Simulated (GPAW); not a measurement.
# GaAs (P6_3mc) in GPAW: notebook, part 2 of 3

GPAW 26.7.0.

## Step 3: Equation of state, PBE

The input, run.py:

```python
from ase.eos import EquationOfState
from ase.io import Trajectory, read
from ase.units import GPa
from gpaw import GPAW, PW, setup_paths

setup_paths.insert(0, '.')

atoms = read('GaAs.cif')

traj = Trajectory('eos.traj', 'w')
volumes, energies = [], []
for x in [0.94, 0.96, 0.98, 1.0, 1.02, 1.04, 1.06]:
    a = atoms.copy()
    a.set_cell(atoms.cell * x**(1 / 3), scale_atoms=True)
    calc = GPAW(mode=PW(600),
                xc='PBE',
                kpts={'size': (6, 6, 3), 'gamma': True},
                occupations={'name': 'fermi-dirac', 'width': 0.05},
                nbands=18,
                convergence={'density': 1e-05, 'energy': 1e-05},
                maxiter=150,
                txt=f'eos-{x:.2f}.txt')
    a.calc = calc
    energies.append(a.get_potential_energy(force_consistent=True))
    volumes.append(a.get_volume())
    p = -a.get_stress()[:3].mean() / GPa
    calc.write(f'eos-{x:.2f}.gpw')
    traj.write(a)
    print(f'{x:.2f} {volumes[-1]:10.4f} A^3 {energies[-1]:14.6f} eV {p:9.3f} GPa', flush=True)

v0, e0, B = EquationOfState(volumes, energies, eos='birchmurnaghan').fit()
print(f'V0 = {v0:.4f} A^3, E0 = {e0:.6f} eV, B0 = {B / GPa:.2f} GPa')
```

The input, GaAs.cif:

```cif
data_GaAs
_cell_length_a 3.99359044
_cell_length_b 3.99359044
_cell_length_c 6.58610919
_cell_angle_alpha 90.00000000
_cell_angle_beta 90.00000000
_cell_angle_gamma 120.00000000
_space_group_name_H-M_alt 'P1'
_space_group_name_Hall 'P 1'
_space_group_IT_number 1
loop_
_space_group_symop_operation_xyz
'x,y,z'
loop_
_atom_site_label
_atom_site_type_symbol
_atom_site_symmetry_multiplicity
_atom_site_Wyckoff_symbol
_atom_site_fract_x
_atom_site_fract_y
_atom_site_fract_z
_atom_site_occupancy
As1 As 1 a 0.6666666667 0.3333333333 0.8740159000 1
As2 As 1 a 0.3333333333 0.6666666667 0.3740159000 1
Ga1 Ga 1 a 0.6666666667 0.3333333333 0.4999841000 1
Ga2 Ga 1 a 0.3333333333 0.6666666667 0.9999841000 1
```

Potentials or basis: PAW data sets generated in the run's folder for this functional, pw.

On the command line:

```
$ gpaw-setup -f PBE As Ga
$ OMP_NUM_THREADS=1 python run.py
```

Log:

```text
__  _  _
 | _ |_)|_||  |
 |__||  | ||/\| - 26.7.0

Input parameters:
  mode=PW(ecut=600.0),
  convergence={'density': 1e-05, 'energy': 1e-05},
  kpts=MonkhorstPack(size=(6, 6, 3), gamma=True),
  maxiter=150,
  nbands=18,
  occupations=Occupations(name='fermi-dirac', width=0.05),
  xc=XC(name='PBE')

Diagonalizing LCAO Hamiltonian
Converting LCAO to pw mode

        Ga
            As

            Ga
        As

Atoms  # Å, Bohr magnetons
|   | symbol |         x |        y |        z |    initial magnetic moments |
|---|--------|-----------|----------|----------|-----------------------------|
| 0 |     As |  1.956033 | 1.129316 | 5.638854 | ( 0.0000,  0.0000,  0.0000) |
| 1 |     As | -0.000000 | 2.258632 | 2.413024 | ( 0.0000,  0.0000,  0.0000) |
| 2 |     Ga |  1.956033 | 1.129316 | 3.225728 | ( 0.0000,  0.0000,  0.0000) |
| 3 |     Ga | -0.000000 | 2.258632 | 6.451558 | ( 0.0000,  0.0000,  0.0000) |

Unit cell  # Å
| periodic |         x |        y |        z |  lengths |     angles |
|----------|-----------|----------|----------|----------|------------|
|      yes |  3.912066 | 0.000000 | 0.000000 | 3.912066 |  90.000000 |
|      yes | -1.956033 | 3.387948 | 0.000000 | 3.912066 |  90.000000 |
|      yes |  0.000000 | 0.000000 | 6.451661 | 6.451661 | 120.000000 |

Number of symmetries: 6
Symmetry operations  # r_c * U_cc + t_c -> r_c
|   | kind |            matrix            |
|---|------|------------------------------|
| 0 |  σ   |  1, 1, 0,  0,-1, 0,  0, 0, 1 |
| 1 |  E   |  1, 0, 0,  0, 1, 0,  0, 0, 1 |
| 2 |  C3  |  0, 1, 0, -1,-1, 0,  0, 0, 1 |
| 3 |  σ   |  0,-1, 0, -1, 0, 0,  0, 0, 1 |
| 4 |  σ   | -1, 0, 0,  1, 1, 0,  0, 0, 1 |
| 5 |  C3  | -1,-1, 0,  1, 0, 0,  0, 0, 1 |

BZ-sampling:
  Number of BZ points: 108
  Number of IBZ points: 17

  Monkhorst-Pack size: [6, 6, 3]
  Monkhorst-Pack shift: [0.08333333333333333, 0.08333333333333333, 0.0]

K-points  # in reciprocal-cell coordinates
|     |                                coordinates |     weight |
|-----|--------------------------------------------|------------|
|   0 | (  0.00000000,   0.00000000,   0.00000000) | 0.00925926 |
|   1 | (  0.00000000,   0.00000000,   0.33333333) | 0.01851852 |
|   2 | (  0.16666667,   0.00000000,  -0.33333333) | 0.05555556 |
|   3 | (  0.16666667,   0.00000000,   0.00000000) | 0.05555556 |
|   4 | (  0.16666667,   0.00000000,   0.33333333) | 0.05555556 |
|   5 | (  0.33333333,  -0.16666667,   0.00000000) | 0.05555556 |
|   6 | (  0.33333333,  -0.16666667,   0.33333333) | 0.11111111 |
|   7 | (  0.33333333,   0.00000000,  -0.33333333) | 0.05555556 |
|   8 | (  0.33333333,   0.00000000,   0.00000000) | 0.05555556 |
|   9 | (  0.33333333,   0.00000000,   0.33333333) | 0.05555556 |
| ... |                                            |            |
|  16 | (  0.50000000,   0.50000000,   0.33333333) | 0.05555556 |

Plane wave coefficients: 2868
Cutoff: 600.0 eV

Spin-components: 1 (collinear spins)
Bands:           18
Projectors:      20
Spin-degeneracy: 2
Datatype:        complex128

Parallelization:
  kpt:    1
  domain: 1
  band:   1

Density:
  Valence electrons: 16.0
  Components: 1
  Grid points: [24 24 40]
  Charge: 0.0  # |e|

Potential:
  Grid points: [24 24 40]

species:
  As:
    name:    Arsenic
    Z:       33.0
    valence: 5
    core:    28
    charge:  0.0  # [|e|]
    compensation charges:
      type: gauss
      rc: 0.33  # [Å]
      lmax: 2
    cutoffs:
      filter: 1.87  # [Å]
      core: 2.96  # [Å]
    projectors
    | kind |    occ | energy [eV] | rcut [Å] |
    |------|--------|-------------|----------|
    |   4s |  2.000 |     -14.486 |    1.058 |
    |   4p |  3.000 |      -5.196 |    1.058 |
    |    s |        |      12.725 |    1.058 |
    |    p |        |      22.016 |    1.058 |
    |    d |        |       0.000 |    1.058 |

    Using partial waves for As as LCAO basis

  Ga:
    name:    Gallium
    Z:       31.0
    valence: 3
    core:    28
    charge:  0.0  # [|e|]
    compensation charges:
      type: gauss
      rc: 0.37  # [Å]
      lmax: 2
    cutoffs:
      filter: 2.06  # [Å]
      core: 4.17  # [Å]
    projectors
    | kind |    occ | energy [eV] | rcut [Å] |
    |------|--------|-------------|----------|
    |   4s |  2.000 |      -8.945 |    1.164 |
    |   4p |  1.000 |      -2.580 |    1.164 |
    |    s |        |      18.266 |    1.164 |
    |    p |        |      24.631 |    1.164 |
    |    d |        |       0.000 |    1.164 |

    Using partial waves for Ga as LCAO basis

Reference energy: -228775.293355  # eV

eigensolver:
  PPCG
  Converge bands: occupied
  niter=2

density mixing:
  MSR1-Mixer
  Pratt-step length: 0.05
  Maximum mixing coefficient: 0.75
  Old densities: 10
  SVD Regularization: 0.005
  Good broyden scale: 1.0
  Trust region scale: 1.0
  Backstep threshold: 4.0
  History deletion threshold: 6.0
  Fourier metric: weight=20.0, sigma=0.015

occupation numbers:
  Fermi-Dirac:
    width: 0.0500  # eV

poisson solver:
  ecut: 4800.0  # eV

xc functional:
  name: PBE with 2 nearest neighbor stencil

convergence criteria:
- Maximum integral of absolute [dens]ity change: 1e-05 electrons / valence electron
- Maximum [total energy] change in last 3 cyles: 1e-05 eV / valence electron
- Maximum integral of absolute [eigenst]ate change: 4e-08 eV^2 / valence electron
maximum number of iterations: 150

SCF iterations
|iter     | |      energy | eigst |  dens |
|---------|-|-------------|-------|-------|
|iter:   1| |  -16.376976 | -0.62 |       |
|iter:   2| |  -16.340080 | -2.96 | -0.89 |
|iter:   3| |  -16.174859 | -2.05 | -0.92 |
|iter:   4| |  -16.179294 | -3.58 | -1.51 |
|iter:   5| |  -16.180142 | -4.55 | -2.02 |
|iter:   6| |  -16.180190 | -5.83 | -2.76 |
|iter:   7| |  -16.180192c| -7.21 | -3.51 |
|iter:   8| |  -16.180192c| -7.94c| -4.03 |
|iter:   9| |  -16.180192c| -7.72c| -4.37 |
|iter:  10| |  -16.180192c| -8.56c| -5.35c|

Converged in 10 steps
Energy contributions relative to reference atoms: (reference = -228775.293355)

Energy contributions:
  Kinetic:          69.503775
  Coulomb:         -60.645679
  Zero:              0.043528
  External:          0.000000
  Xc:              -25.081814
  Entropy:          -0.000004
  Spinorbit:         0.000000
  ----------------------------
  Free energy:     -16.180194
  Extrapolated:    -16.180192

dipole moment: (-0.000034, -0.000057, 20.435804)  # |e|*Ang

Fermi level: 6.088
Eigenvalues  # (at kpt = [0.000, 0.000, 0.000])
| band index |      eig [eV] | occ [0-2] |
|------------|---------------|-----------|
|          0 |        -7.601 |     2.000 |
|          1 |        -5.831 |     2.000 |
|          2 |        -1.415 |     2.000 |
|          3 |         4.271 |     2.000 |
|          4 |         4.271 |     2.000 |
|          5 |         5.427 |     2.000 |
[... 8 lines left out ...]
|         14 |        11.154 |     0.000 |
|         15 |        13.110 |     0.000 |
|        ... |               |           |
|         17 |        13.703 |     0.000 |

Gap: 0.894 eV
Transition (v -> c):
  (s=0, k=0, n=7, [0.00, 0.00, 0.00]) -> (s=0, k=0, n=8, [0.00, 0.00, 0.00])
No difference between direct/indirect transitions

Stress tensor  # eV/Ang^3
|         x |         y |         z |
|-----------|-----------|-----------|
| -0.059427 |  0.000000 | -0.000000 |
|  0.000000 | -0.059427 |  0.000000 |
| -0.000000 |  0.000000 | -0.058111 |

# Writing to eos-0.94.gpw (mode='')
```

It took 2.1 min on 1 thread of Arm Neoverse V1, shared host; peak memory 0.34 GiB.

What came out:

```yaml
Equilibrium_volume: 24.00 Å³/atom
Bulk_modulus_at_fixed_shape_and_positions: 61 GPa
Pressure_derivative_of_the_bulk_modulus: 5.0
```

Energy against volume, from the lowest point:
| volume (Å³/atom) | energy (meV/atom) |
| --- | --- |
| 21.377 | 68.89 |
| 21.832 | 45.08 |
| 22.287 | 26.94 |
| 22.742 | 13.88 |
| 23.197 | 5.37 |
| 23.652 | 0.91 |
| 24.106 | 0.00 |

Caveat: the cell was scaled at fixed shape and fractional positions, which overstates the stiffness of a crystal with free parameters, most of all of layers and chains.

(Continued in part 3 of 3.)
